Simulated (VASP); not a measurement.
# CdTe (P6_3mc) in VASP: a series of runs, part 2 of 2

VASP 6.6.1. The steps go on from the part before.

### Step 3. Single point, PBE (Mg replaced by Hg, lengths x 0.981, strained and moved within the space group)

The input, INCAR:

```
SYSTEM = HgTe
  PREC = Accurate
  ENCUT = 520
  EDIFF = 1E-6
  ISMEAR = 0
  SIGMA = 0.1
  LREAL = .False.
  LASPH = .True.
  NELM = 100
  ALGO = Fast
  ISIF = 2
  LWAVE = .False.
  LCHARG = .True.
  GGA = PE
  LELF = .True.
  LVHAR = .True.
  NBANDS = 26
```

The input, KPOINTS:

```
Automatic mesh
0
Gamma
  6 6 4
  0 0 0
```

The input, POSCAR:

```
HgTe
1.0
    4.5062689271      0.0000000000      0.0000000000
   -2.2531344635      3.9025433671      0.0000000000
    0.0000000000      0.0000000000      7.3400537187
Hg Te
2 2
Direct
    0.3333333333      0.6666666667      0.0000000000
    0.6666666667      0.3333333333      0.5000000000
    0.3333333333      0.6666666667      0.3700000000
    0.6666666667      0.3333333333      0.8700000000
```

Potentials or basis: VASP PAW PBE potentials, release 64 (Hg, Te).

Run with:

```sh
$ cat potpaw_PBE.64/Hg/POTCAR potpaw_PBE.64/Te/POTCAR > POTCAR
$ mpirun -np 1 vasp_std > vasp.out
```

OUTCAR:

```text
SYSTEM = HgTe
   PREC = Accurate
   ENCUT = 520
   EDIFF = 1E-6
   ISMEAR = 0
   LREAL = .False.
   LASPH = .True.
   NELM = 100
   ISIF = 2
   GGA = PE

 ion  position               nearest neighbor table
   1  0.333  0.667  0.000-   3 2.72   4 2.77   4 2.77   4 2.77
   2  0.667  0.333  0.500-   4 2.72   3 2.77   3 2.77   3 2.77
   3  0.333  0.667  0.370-   1 2.72   2 2.77   2 2.77   2 2.77
   4  0.667  0.333  0.870-   2 2.72   1 2.77   1 2.77   1 2.77

  LATTYP: Found a hexagonal cell.
 ALAT       =     4.5062689271
 C/A-ratio  =     1.6288539005
[... 805 lines left out ...]
  Direction    XX          YY          ZZ          XY          YZ          ZX
  --------------------------------------------------------------------------------------
  -------------------------------------------------------------------------------------
  Total        4.6397602      4.6397602      6.3500872      0.0000000      0.0000000      0.0000000
  in kB       57.5893314     57.5893314     78.8181407      0.0000000      0.0000000      0.0000000
  external PRESSURE =      64.6656012 kB  Pullay stress =       0.0000000 kB

 VOLUME and BASIS-vectors are now :
 -----------------------------------------------------------------------------
  energy-cutoff  :      520.00
  volume of cell :      129.08
      direct lattice vectors                 reciprocal lattice vectors
     4.506268927  0.000000000  0.000000000     0.221913076  0.128121574  0.000000000
    -2.253134463  3.902543367  0.000000000     0.000000000  0.256243149  0.000000000
     0.000000000  0.000000000  7.340053719     0.000000000  0.000000000  0.136238785

 POSITION                                       TOTAL-FORCE (eV/Angst)
 -----------------------------------------------------------------------------------
     -0.00000      2.60170      0.00000        -0.000000      0.000000     -0.231716
      2.25313      1.30085      3.67003         0.000000     -0.000000     -0.231716
     -0.00000      2.60170      2.71582        -0.000000      0.000000      0.231716
      2.25313      1.30085      6.38585         0.000000      0.000000      0.231716
 -----------------------------------------------------------------------------------
    total drift:                               -0.000000      0.000000      0.000557

  FREE ENERGIE OF THE ION-ELECTRON SYSTEM (eV)
  ---------------------------------------------------
  free  energy   TOTEN  =        -6.9224197944 eV

  energy  without entropy=       -6.9215083213  energy(sigma->0) =       -6.92196406
```

OSZICAR:

```text
N       E                     dE             d eps       ncg     rms          rms(c)
DAV:   1     0.236056384901E+03    0.23606E+03   -0.15936E+04  1092   0.121E+03
DAV:   2     0.421889343328E+01   -0.23184E+03   -0.22420E+03  1160   0.283E+02
DAV:   3    -0.722308822364E+01   -0.11442E+02   -0.11361E+02  1334   0.631E+01
DAV:   4    -0.737180757516E+01   -0.14872E+00   -0.14855E+00  1336   0.623E+00
DAV:   5    -0.737315951382E+01   -0.13519E-02   -0.13519E-02  1288   0.654E-01    0.119E+01
RMM:   6    -0.694715008614E+01    0.42601E+00   -0.10588E+00  1094   0.596E+00    0.891E+00
RMM:   7    -0.692806354129E+01    0.19087E-01   -0.25397E-01  1121   0.197E+00    0.217E+00
RMM:   8    -0.692250595121E+01    0.55576E-02   -0.24622E-02  1166   0.109E+00    0.374E-01
RMM:   9    -0.692235267142E+01    0.15328E-03   -0.29511E-03  1224   0.339E-01    0.788E-02
RMM:  10    -0.692240328549E+01   -0.50614E-04   -0.37813E-04  1315   0.116E-01    0.344E-02
RMM:  11    -0.692241913489E+01   -0.15849E-04   -0.88372E-05  1240   0.594E-02    0.218E-02
RMM:  12    -0.692241970752E+01   -0.57264E-06   -0.16799E-05  1278   0.321E-02    0.930E-03
RMM:  13    -0.692241979443E+01   -0.86909E-07   -0.23079E-06   949   0.107E-02
   1 F= -.69224198E+01 E0= -.69219641E+01  d E =-.911473E-03
```

Run time: 58 s. Hardware: 1 thread of Intel Xeon Platinum 8259CL at 2.50GHz (Skylake/Cascade Lake), shared host; peak memory 0.28 GiB.

What came out:

```
Free energy            : -6.9224 eV
Pressure               : 6.5 GPa
Largest force          : 0.232 eV/Å
Band gap on the k mesh : none (metal or under the smearing width)
```

Forces on the atoms (eV/Å):
```
Hg   0.000  0.000 -0.232
Hg   0.000  0.000 -0.232
Te   0.000  0.000  0.232
Te   0.000  0.000  0.232
```

Stress tensor (GPa, compression positive):
```
5.76 0.00 0.00
0.00 5.76 0.00
0.00 0.00 7.88
```

Levels at points of the mesh, in eV from the Fermi level:
```
           k point  band 14  band 15  band 16  band 17  band 18  band 19  band 20  band 21  band 22  band 23
(0.00, 0.00, 0.00)    -1.15    -1.15    -0.57    -0.11    -0.01    -0.01     0.57     4.07     4.07     4.38
(0.50, 0.00, 0.00)    -4.94    -3.49    -2.50    -1.85    -1.03     1.71     1.73     3.97     4.87     5.18
(0.00, 0.00, 0.50)    -3.56    -0.63    -0.63    -0.63    -0.63     1.00     1.00     4.65     4.65     4.65
(0.50, 0.00, 0.50)    -5.64    -1.94    -1.94    -1.83    -1.83     1.40     1.40     3.51     3.51     6.48
```

The run has no spin-orbit coupling, so splittings on Hg, Te are missing.
